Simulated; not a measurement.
# PbSe (Clausthalite) (Fm-3m): settings compared, part 2 of 2

Earlier steps stand in the parts before.

## 8. Single point, PBE, 29.82 Å³/atom (volume scaled by 1.04)

Input file input.yaml:

```yaml
crystal:
  lattice:
    - [0.0, 3.1009263293, 3.1009263293]
    - [3.1009263293, 0.0, 3.1009263293]
    - [3.1009263293, 3.1009263293, 0.0]
  atoms:
    - { symbol: Pb, position: [0.0, 0.0, 0.0] }
    - { symbol: Se, position: [0.5, 0.5, 0.5] }
kpoints:
  mp_grid: { grid: [8, 8, 8] }
scf:
  occupations: { method: fermi_dirac, width: 0.05 }
hamiltonian:
  xc: pbe
  pseudopotentials: { kind: all_electron, lapw: { basis_error: 0.0005 } }
output:
  forces: true
  stress: true
  eigenvalues: true
```

Run with:

```sh
$ dft run input.yaml --threads 1 --pin off --max-ram 3072MiB --backend cpu --events-out ev --progress --plain --runs-dir out
```

Wall time 8.7 s (1 thread of Arm Neoverse V2, shared host); peak memory 0.32 GiB.

Results (log left out):

- Free energy: -634193.3933 eV
- Pressure: 0.4 GPa
- Band gap on the k mesh: 0.41 eV, direct

Caveat: spin-orbit coupling is left out, which as a rule narrows the gap of such compounds by several tenths of an eV.

## 9. Single point, PBE, 30.39 Å³/atom (volume scaled by 1.06)

input.yaml: that of step 8 with these lines changed.

```diff
@@ -2,5 +2,5 @@
   lattice:
-    - [0.0, 3.1009263293, 3.1009263293]
-    - [3.1009263293, 0.0, 3.1009263293]
-    - [3.1009263293, 3.1009263293, 0.0]
+    - [0.0, 3.1206779849, 3.1206779849]
+    - [3.1206779849, 0.0, 3.1206779849]
+    - [3.1206779849, 3.1206779849, 0.0]
   atoms:
```

Potentials or basis: all-electron LAPW, scalar-relativistic.

Run with:

```sh
$ dft run input.yaml --threads 1 --pin off --max-ram 3072MiB --backend cpu --events-out ev --progress --plain --runs-dir out
```

Run time: 9.2 s. Hardware: 1 thread of Arm Neoverse V2, shared host; peak memory 0.32 GiB.

Results (log left out):

| Property | Result |
| --- | --- |
| Free energy | -634193.3926 eV |
| Pressure | -0.5 GPa |
| Band gap on the k mesh | 0.46 eV, direct |

Caveat: spin-orbit coupling is left out, which as a rule narrows the gap of such compounds by several tenths of an eV.

## 10. Born charges, PBE

Input file input.yaml:

```yaml
crystal:
  lattice:
    - [0.0, 3.06065, 3.06065]
    - [3.06065, 0.0, 3.06065]
    - [3.06065, 3.06065, 0.0]
  atoms:
    - { symbol: Pb, position: [0.0, 0.0, 0.0] }
    - { symbol: Se, position: [0.5, 0.5, 0.5] }
kpoints:
  mp_grid: { grid: [8, 8, 8] }
scf:
  occupations: { method: fixed }
hamiltonian:
  xc: pbe
  pseudopotentials: { kind: all_electron, datasets: crystal }
output: {}
dielectric: {}
```

Potentials or basis: all-electron PAW datasets made for the crystal.

Run with:

```sh
$ dft run input.yaml --threads 1 --pin off --max-ram 3072MiB --backend cpu --events-out ev --progress --plain --runs-dir out
```

The program printed:

```text
Warning: RAYON_NUM_THREADS=1 ignored (pool sized by the plan → 1); use --threads N
hamiltonian.pseudopotentials.datasets: crystal makes datasets for this crystal and solves the spheres of its atoms anew in each pass: cutoff 270.0 eV, the density's 1080.0 eV; for an error of 0.50 meV an atom under PBE, 1.0 meV for the cell; an energy difference from a run of another recipe may be off by several times the error for the cell, under r2SCAN by more, where some 0.1 meV an atom stays at smaller errors; in a run that uses the all-electron wave functions in the spheres, carries its plane waves along with the cell (elastic.basis: deformed) or is on a recipe of such a run or, without exact exchange, of a hybrid, they include no finite-basis correction of the energy (for plane waves above the cutoff): energies differ from those of runs with it by up to 1.1 meV an atom at a dataset_error of 0.2 meV (4 under r2SCAN), and by more at a larger error or with an open f shell (one dataset_recipe, of a run without it, keeps both alike, but for a hybrid, which always has it); Se in spheres of 1.376 Å, 6 of its electrons in bands; Pb in spheres of 1.376 Å, 14 of its electrons in bands
Engine: dft, aarch64-unknown-linux-gnu
Pseudopotentials: kind: all_electron
Pseudopotential: Pb, paw, valence charge 14, recommended cutoff 270 eV (normal), crystal/all_electron/pbe/scalar/gaussian/Pb, Koelling and Harmon's equation, gaussian nucleus
Pseudopotential: Se, paw, valence charge 6, recommended cutoff 270 eV (normal), crystal/all_electron/pbe/scalar/gaussian/Se, Koelling and Harmon's equation, gaussian nucleus
Functional definition: PBE
  parameter kappa = 0.804
  parameter beta = 0.06672455060314922
[... 65 lines left out ...]
--- Dielectric response (ions clamped): 1 representative field direction + reference, on 59 of 512 k-points (Σ response iterations 10) ---
  k mesh reduced under 8 symmetry operations, with k and −k counted as one. Each operation leaves every solved perturbation unchanged. A smaller set is not considered because the run solves the response to a homogeneous field
  ε∞ (high-frequency dielectric tensor):
       21.340035    -0.000000     0.000000
        0.000000    21.340035    -0.000000
        0.000000    -0.000000    21.340035
  Born effective charges Z* (e; rows j = field, columns β = displacement):
    site 0:
         4.63334    0.00000   -0.00000
         0.00000    4.63334    0.00000
        -0.00000   -0.00000    4.63334
    site 1:
        -4.63334   -0.00000    0.00000
        -0.00000   -4.63334   -0.00000
         0.00000    0.00000   -4.63334
  Z* charge neutrality: 2.047e-5 e pre-enforcement
  k-mesh period / interband length: 34.6 Å / 3.80 Å = 9.11 at k = (0.0000, 0.0000, -0.5000), direct gap 0.285 eV — UNDER 14: by this measure the k-mesh is too coarse for the response
```

Run time: 29 s. Hardware: 1 thread of Arm Neoverse V1, shared host; peak memory 0.6 GiB.

Results:

| Item | Value |
| --- | --- |
| Free energy | -634193.3721 eV |
| Band gap on the k mesh | 0.29 eV, direct |

Caveat: the program warned that the printed levels may be off, so bands, gaps and densities of states are rough; spin-orbit coupling is left out, which as a rule narrows the gap of such compounds by several tenths of an eV.

## 11. Elastic constants, LDA

Input file input.yaml:

```yaml
crystal:
  lattice:
    - [0.0, 3.06065, 3.06065]
    - [3.06065, 0.0, 3.06065]
    - [3.06065, 3.06065, 0.0]
  atoms:
    - { symbol: Pb, position: [0.0, 0.0, 0.0] }
    - { symbol: Se, position: [0.5, 0.5, 0.5] }
kpoints:
  mp_grid: { grid: [6, 6, 6] }
scf:
  occupations: { method: fermi_dirac, width: 0.05 }
hamiltonian:
  xc: lda
  pseudopotentials: { kind: all_electron, lapw: { basis_error: 0.001 } }
output:
  forces: true
  stress: true
elastic:
  mode: relaxed_ion
  stencil: two_point
```

Potentials or basis: all-electron LAPW, scalar-relativistic.

Run with:

```sh
$ dft run input.yaml --threads 1 --pin off --max-ram 3072MiB --backend cpu --events-out ev --progress --plain --runs-dir out
```

It took 53 s on 1 thread of Arm Neoverse V1, shared host; peak memory 0.37 GiB.

It converged, with:

```
Free energy                     : -633803.7580 eV
Pressure                        : -2.2 GPa
Band gap on the k mesh          : 0.18 eV, direct
Elastic constants C11, C12, C44 : 124, 9, 16 GPa
Voigt bulk modulus              : 47 GPa
```

Levels at points of the mesh, in eV from the valence-band top:
| k point | band 28 | band 29 | band 30 | band 31 | band 32 | band 33 |
| --- | --- | --- | --- | --- | --- | --- |
| (0.00, 0.00, 0.00) | -1.84 | -1.84 | -1.84 | 4.62 | 4.62 | 4.62 |
| (0.00, 0.00, -0.50) | -1.42 | -1.42 | 0.00 | 0.18 | 1.63 | 1.63 |
| (0.00, -0.50, -0.50) | -4.99 | -3.22 | -3.22 | 3.66 | 5.52 | 5.52 |

Elastic tensor in Voigt notation (GPa, in the Cartesian axes of the cell as first typed):
```
124   9   9   0   0   0
  9 124   9   0   0   0
  9   9 124   0   0   0
  0   0   0  16   0   0
  0   0   0   0  16   0
  0   0   0   0   0  16
```

Caveat: spin-orbit coupling is left out, which as a rule narrows the gap of such compounds by several tenths of an eV.

## 12. For comparison

An earlier run on the cell as given: functional PBE; potentials or basis all-electron LAPW, scalar-relativistic; cutoff 188 eV (chosen from the basis error); basis error allowed 0.001 eV/atom; k mesh 8 × 8 × 8; occupations fermi-dirac, width 0.05 eV; no spin polarisation.

- Pressure: 2.4 GPa
- Band gap on the k mesh: 0.29 eV, direct
- Loewdin charges: Pb +0.38; Se -0.34 e

## 13. Overview

```csv
task,level,potentials or basis,k mesh,cutoff (eV),smearing,basis error allowed,gap on the mesh (eV),pressure (GPa)
band structure,r2SCAN,"all-electron LAPW, scalar-relativistic",8 × 8 × 8,188,fermi-dirac 0.05 eV,0.001 eV/atom,0.58,1.5
Born charges,PBE,all-electron PAW datasets made for the crystal,8 × 8 × 8,270,fixed,-,0.29,-
elastic constants,LDA,"all-electron LAPW, scalar-relativistic",6 × 6 × 6,204,fermi-dirac 0.05 eV,0.001 eV/atom,0.18,-2.2
single point,PBE,"all-electron LAPW, scalar-relativistic",8 × 8 × 8,188,fermi-dirac 0.05 eV,0.001 eV/atom,0.29,2.4
```

Alike in all rows: no spin polarisation; cell as given.

Caveats: spin-orbit coupling is left out, which as a rule narrows the gap of such compounds by several tenths of an eV; the program warned that the printed levels may be off, so bands, gaps and densities of states are rough (some runs).

Compare energies only between runs with the same functional and basis.

## 14. Comparison with measurements

Step 2. A measured gap of PbSe is 0.15 eV (direct; 4.2 K; a printed reference work, monograph); the calculated 0.58 eV misses it by +0.43 eV. 2 values of this kind are on record (0.15 to 0.28 eV); this one was drawn at random. Spin-orbit coupling on Pb, Se is left out. The value is that of r2SCAN, without temperature or zero-point motion.

Step 10. Against the measured gap of PbSe, 0.28 eV (direct; 300 K; a printed reference work, monograph), the calculated 0.29 eV is off by +0.01 eV. 2 values of this kind are on record (0.15 to 0.28 eV); this one was drawn at random. Spin-orbit coupling on Pb, Se is left out. The value is that of PBE on a finite k mesh, which can miss the band edges, without temperature or zero-point motion.

Step 11. A measured gap of PbSe is 0.28 eV (direct; 300 K; a printed reference work, monograph); the calculated 0.18 eV misses it by -0.10 eV. 2 values of this kind are on record (0.15 to 0.28 eV); this one was drawn at random. Spin-orbit coupling on Pb, Se is left out. The value is that of LDA on a finite k mesh, which can miss the band edges, without temperature or zero-point motion. Semilocal functionals fall short of measured gaps as a rule.
